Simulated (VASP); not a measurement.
Input of a VASP 6.6.1 run:

Contents of INCAR:

```
  ALGO = Normal
  EDIFF = 1E-7
  ENCUT = 520
  GGA = PE
  ISIF = 2
  ISMEAR = -1
  LASPH = T
  LCHARG = F
  LREAL = F
  LWAVE = F
  NBANDS = 20
  NELM = 60
  PREC = Accurate
  SIGMA = 0.05
```

Contents of KPOINTS:

```
k-points
0
Gamma
  9 9 7
```

Contents of POSCAR:

```
TiGa
1.0
    2.7959607906      0.0000000000      0.0000000000
    0.0000000000      2.7959607906      0.0000000000
    0.0000000000      0.0000000000      3.9528880200
Ga Ti
1 1
Direct
   -0.0057560000      0.0064780000     -0.0018080000
    0.5003170000      0.5162520000      0.5043990000
```

Potentials or basis: VASP PAW PBE potentials, release 64 (Ga_d, Ti_sv).

Run with:

```sh
$ cat potpaw_PBE.64/Ga_d/POTCAR potpaw_PBE.64/Ti_sv/POTCAR > POTCAR
$ mpirun -np 1 vasp_std > vasp.out
```

(1) Predict the band gap on the k mesh.

(2) Estimate the largest force.

(3) What does it give for the pressure?

Answers

(1) none (metal or under the smearing width).

(2) 0.224 eV/Å.

(3) 2.5 GPa.

The PBE single point behind this (2 atoms in its input) took 69 s (wall time) on one MPI rank of Intel Xeon Platinum 8559C (Emerald Rapids). The host was shared with other jobs.
